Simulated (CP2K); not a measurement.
# NaI (Fm-3m) in CP2K: further runs, part 2 of 2

CP2K 2026.2. The steps go on from the part before.

### 3 Band structure, r2SCAN

nai_bands.inp

```
&GLOBAL
  PROJECT nai_bands
  RUN_TYPE ENERGY_FORCE
  PRINT_LEVEL LOW
&END GLOBAL
&FORCE_EVAL
  METHOD QS
  STRESS_TENSOR ANALYTICAL
  &DFT
    BASIS_SET_FILE_NAME BASIS_MOLOPT_UZH
    POTENTIAL_FILE_NAME POTENTIAL_UZH
    &MGRID
      CUTOFF 1400
      REL_CUTOFF 60
      NGRIDS 5
    &END MGRID
    &QS
      METHOD GPW
      EPS_DEFAULT 1.0E-9
    &END QS
    &KPOINTS
      SCHEME MONKHORST-PACK 7 7 7
      GAMMA_CENTERED T
      SYMMETRY T
      SYMMETRY_BACKEND SPGLIB
    &END KPOINTS
    &SCF
      SCF_GUESS ATOMIC
      EPS_SCF 1.0E-6
      MAX_SCF 100
      ADDED_MOS 10
      CHOLESKY OFF
      EPS_EIGVAL 1.0E-7
      &DIAGONALIZATION ON
        ALGORITHM STANDARD
      &END DIAGONALIZATION
      &MIXING ON
        METHOD BROYDEN_MIXING
        ALPHA 0.4
        BETA 1.5
        NBUFFER 8
      &END MIXING
      &SMEAR ON
        METHOD FERMI_DIRAC
        ELECTRONIC_TEMPERATURE 116.05
      &END SMEAR
    &END SCF
    &XC
      &XC_FUNCTIONAL
        &MGGA_X_R2SCAN
        &END MGGA_X_R2SCAN
        &MGGA_C_R2SCAN
        &END MGGA_C_R2SCAN
      &END XC_FUNCTIONAL
    &END XC
    &PRINT
      &KPOINTS ON
      &END KPOINTS
      &MULLIKEN ON
      &END MULLIKEN
      &MO ON
        ENERGIES T
        OCCUPATION_NUMBERS T
        &EACH
          QS_SCF 0
        &END EACH
        ADD_LAST NUMERIC
      &END MO
      &BAND_STRUCTURE
        FILE_NAME bands.bs
        ADDED_MOS 6
        &KPOINT_SET
          UNITS B_VECTOR
          NPOINTS 8
          SPECIAL_POINT GAMMA 0.00000000 0.00000000 0.00000000
          SPECIAL_POINT X 0.50000000 0.00000000 0.50000000
          SPECIAL_POINT W 0.50000000 0.25000000 0.75000000
          SPECIAL_POINT K 0.37500000 0.37500000 0.75000000
          SPECIAL_POINT GAMMA 0.00000000 0.00000000 0.00000000
          SPECIAL_POINT L 0.50000000 0.50000000 0.50000000
          SPECIAL_POINT U 0.62500000 0.25000000 0.62500000
          SPECIAL_POINT W 0.50000000 0.25000000 0.75000000
          SPECIAL_POINT L 0.50000000 0.50000000 0.50000000
          SPECIAL_POINT K 0.37500000 0.37500000 0.75000000
        &END KPOINT_SET
        &KPOINT_SET
          UNITS B_VECTOR
          NPOINTS 8
          SPECIAL_POINT U 0.62500000 0.25000000 0.62500000
          SPECIAL_POINT X 0.50000000 0.00000000 0.50000000
        &END KPOINT_SET
      &END BAND_STRUCTURE
    &END PRINT
  &END DFT
  &SUBSYS
    &CELL
      A 4.5769607733 0.0000000000 0.0000000000
      B 2.2884803866 3.9637643018 0.0000000000
      C 2.2884803866 1.3212547673 3.7370728224
      PERIODIC XYZ
    &END CELL
    &COORD
      SCALED
      I   0.5000000000 0.5000000000 0.5000000000
      Na  0.0000000000 0.0000000000 0.0000000000
    &END COORD
    &KIND I
      BASIS_SET TZVP-MOLOPT-SCAN-GTH-q7
      POTENTIAL GTH-SCAN-q7
    &END KIND
    &KIND Na
      BASIS_SET TZVP-MOLOPT-SCAN-GTH-q9
      POTENTIAL GTH-SCAN-q9
    &END KIND
    &PRINT
      &ATOMIC_COORDINATES ON
      &END ATOMIC_COORDINATES
      &CELL ON
      &END CELL
      &SYMMETRY ON
      &END SYMMETRY
    &END PRINT
  &END SUBSYS
  &PRINT
    &FORCES ON
    &END FORCES
    &STRESS_TENSOR ON
    &END STRESS_TENSOR
  &END PRINT
&END FORCE_EVAL
```

Potentials or basis: POTENTIAL_UZH I GTH-SCAN-q7, Na GTH-SCAN-q9; TZVP-MOLOPT-SCAN-GTH basis.

Run with:

```
$ OMP_NUM_THREADS=2 cp2k.psmp -i nai_bands.inp -o nai_bands.out
```

It converged, with:

```yaml
Free_energy: -1620.2165 eV
Pressure: 0.1 GPa
Band_gap_on_the_k_mesh: 4.37 eV, direct
Band_gap_along_the_path: 4.37 eV, direct
Mulliken_charges: I -0.63; Na +0.63 e
```

Levels at the corners of the path, in eV from the valence-band top:
```
point  band 5  band 6  band 7  band 8  band 9  band 10  band 11  band 12
    Γ  -11.27    0.00    0.00    0.00    4.37    13.08    13.08    13.08
    X  -10.85   -1.92   -0.75   -0.75    5.36    10.94    11.27    12.88
    W  -10.85   -1.42   -1.42   -0.91    6.82     8.94     9.42     9.42
    K  -10.86   -1.65   -1.33   -0.60    6.24     8.66     9.99    10.55
    Γ  -11.27    0.00    0.00    0.00    4.37    13.08    13.08    13.08
    L  -10.94   -2.17   -0.28   -0.28    5.85     8.57     8.57     9.99
    U  -10.86   -1.65   -1.33   -0.60    6.24     8.66     9.99    10.55
    W  -10.85   -1.42   -1.42   -0.91    6.82     8.94     9.42     9.42
    L  -10.94   -2.17   -0.28   -0.28    5.85     8.57     8.57     9.99
    K  -10.86   -1.65   -1.33   -0.60    6.24     8.66     9.99    10.55
    U  -10.86   -1.65   -1.33   -0.60    6.24     8.66     9.99    10.55
    X  -10.85   -1.92   -0.75   -0.75    5.36    10.94    11.27    12.88
```

Caveat: Mulliken charges move with the basis; spin-orbit coupling is left out, which moves the levels of the heavy elements; the basis of atomic orbitals isn't converged, which shifts pressures, moduli and gaps.

### 4 Band structure, TB-mBJ

Edit nai_bands.inp of step 3 so:

```diff
@@ -2,3 +2,3 @@
   PROJECT nai_bands
-  RUN_TYPE ENERGY_FORCE
+  RUN_TYPE ENERGY
   PRINT_LEVEL LOW
@@ -7,3 +7,2 @@
   METHOD QS
-  STRESS_TENSOR ANALYTICAL
   &DFT
@@ -14,3 +13,3 @@
       REL_CUTOFF 60
-      NGRIDS 5
+      NGRIDS 4
     &END MGRID
@@ -18,3 +17,3 @@
       METHOD GPW
-      EPS_DEFAULT 1.0E-9
+      EPS_DEFAULT 1.0E-10
     &END QS
@@ -44,3 +43,3 @@
         METHOD FERMI_DIRAC
-        ELECTRONIC_TEMPERATURE 116.05
+        ELECTRONIC_TEMPERATURE [K] 1160.452
       &END SMEAR
@@ -49,6 +48,6 @@
       &XC_FUNCTIONAL
-        &MGGA_X_R2SCAN
-        &END MGGA_X_R2SCAN
-        &MGGA_C_R2SCAN
-        &END MGGA_C_R2SCAN
+        &MGGA_X_TB09
+        &END MGGA_X_TB09
+        &LDA_C_PW
+        &END LDA_C_PW
       &END XC_FUNCTIONAL
@@ -70,6 +69,6 @@
         FILE_NAME bands.bs
-        ADDED_MOS 6
+        ADDED_MOS 4
         &KPOINT_SET
           UNITS B_VECTOR
-          NPOINTS 8
+          NPOINTS 10
           SPECIAL_POINT GAMMA 0.00000000 0.00000000 0.00000000
@@ -87,3 +86,3 @@
           UNITS B_VECTOR
-          NPOINTS 8
+          NPOINTS 10
           SPECIAL_POINT U 0.62500000 0.25000000 0.62500000
@@ -96,5 +95,4 @@
     &CELL
-      A 4.5769607733 0.0000000000 0.0000000000
-      B 2.2884803866 3.9637643018 0.0000000000
-      C 2.2884803866 1.3212547673 3.7370728224
+      ABC 4.5769607733 4.5769607733 4.5769607733
+      ALPHA_BETA_GAMMA 59.9999999998 60.0000000004 60.0000000005
       PERIODIC XYZ
@@ -107,8 +105,8 @@
     &KIND I
-      BASIS_SET TZVP-MOLOPT-SCAN-GTH-q7
-      POTENTIAL GTH-SCAN-q7
+      BASIS_SET TZVP-MOLOPT-PBE-GTH-q7
+      POTENTIAL GTH-PBE-q7
     &END KIND
     &KIND Na
-      BASIS_SET TZVP-MOLOPT-SCAN-GTH-q9
-      POTENTIAL GTH-SCAN-q9
+      BASIS_SET TZVP-MOLOPT-PBE-GTH-q9
+      POTENTIAL GTH-PBE-q9
     &END KIND
@@ -119,4 +117,2 @@
       &END CELL
-      &SYMMETRY ON
-      &END SYMMETRY
     &END PRINT
@@ -126,4 +122,2 @@
     &END FORCES
-    &STRESS_TENSOR ON
-    &END STRESS_TENSOR
   &END PRINT
```

Potentials or basis: POTENTIAL_UZH I GTH-PBE-q7, Na GTH-PBE-q9; TZVP-MOLOPT-PBE-GTH basis.

Run with:

```
$ OMP_NUM_THREADS=2 cp2k.psmp -i nai_bands.inp -o nai_bands.out
```

The run converged. Its results:

| Item | Value |
| --- | --- |
| Band gap on the k mesh | 4.10 eV, direct |
| Band gap along the path | 4.10 eV, direct |
| Mulliken charges | I -0.92; Na +0.92 e |

Levels at the corners of the path, in eV from the valence-band top:
```csv
point,band 5,band 6,band 7,band 8,band 9,band 10,band 11,band 12
Γ,-10.79,0.00,0.00,0.00,4.10,12.40,12.40,12.40
X,-10.39,-1.83,-0.72,-0.72,4.87,10.64,10.85,12.51
W,-10.38,-1.35,-1.35,-0.90,6.28,8.65,9.24,9.24
K,-10.39,-1.58,-1.29,-0.58,5.77,8.46,9.74,10.17
Γ,-10.79,0.00,0.00,0.00,4.10,12.40,12.40,12.40
L,-10.47,-2.11,-0.27,-0.27,5.68,8.27,8.27,9.38
U,-10.39,-1.58,-1.29,-0.58,5.77,8.46,9.74,10.17
W,-10.38,-1.35,-1.35,-0.90,6.28,8.65,9.24,9.24
L,-10.47,-2.11,-0.27,-0.27,5.68,8.27,8.27,9.38
K,-10.39,-1.58,-1.29,-0.58,5.77,8.46,9.74,10.17
U,-10.39,-1.58,-1.29,-0.58,5.77,8.46,9.74,10.17
X,-10.39,-1.83,-0.72,-0.72,4.87,10.64,10.85,12.51
```

Caveat: Mulliken charges move with the basis; this is a model potential without an energy functional, so only levels have meaning; the potentials were made for another functional, which shifts forces and pressure; spin-orbit coupling is left out, which moves the levels of the heavy elements; the basis of atomic orbitals isn't converged, which shifts pressures, moduli and gaps.

### 5 The runs side by side

```tsv
level	potentials or basis	smearing	EPS_DEFAULT	NGRIDS	points a segment of the path (NPOINTS)	bands added on the path	CUTOFF of the grids	gap on the mesh (eV)	pressure (GPa)
PBEsol	POTENTIAL_UZH I GTH-PBE-q7, Na GTH-PBE-q9; TZVP-MOLOPT-PBE-GTH basis	fermi-dirac 0.05 eV	1.0E-9	5	10	4	1350 Ry	3.44	-0.1
r2SCAN	POTENTIAL_UZH I GTH-SCAN-q7, Na GTH-SCAN-q9; TZVP-MOLOPT-SCAN-GTH basis	fermi-dirac 0.01 eV	1.0E-9	5	8	6	1400 Ry	4.37	0.1
TB-mBJ	POTENTIAL_UZH I GTH-PBE-q7, Na GTH-PBE-q9; TZVP-MOLOPT-PBE-GTH basis	fermi-dirac 0.1 eV	1.0E-10	4	10	4	1400 Ry	4.10	-
```

Alike in all rows: task band structure; no spin polarisation; cell as given; k mesh 7 × 7 × 7.

Caveats: spin-orbit coupling is left out, which moves the levels of the heavy elements; the basis of atomic orbitals isn't converged, which shifts pressures, moduli and gaps; the potentials were made for another functional, which shifts forces and pressure (some runs); this is a model potential without an energy functional, so only levels have meaning (some runs).

Absolute energies hang on the potentials; compare differences alone.
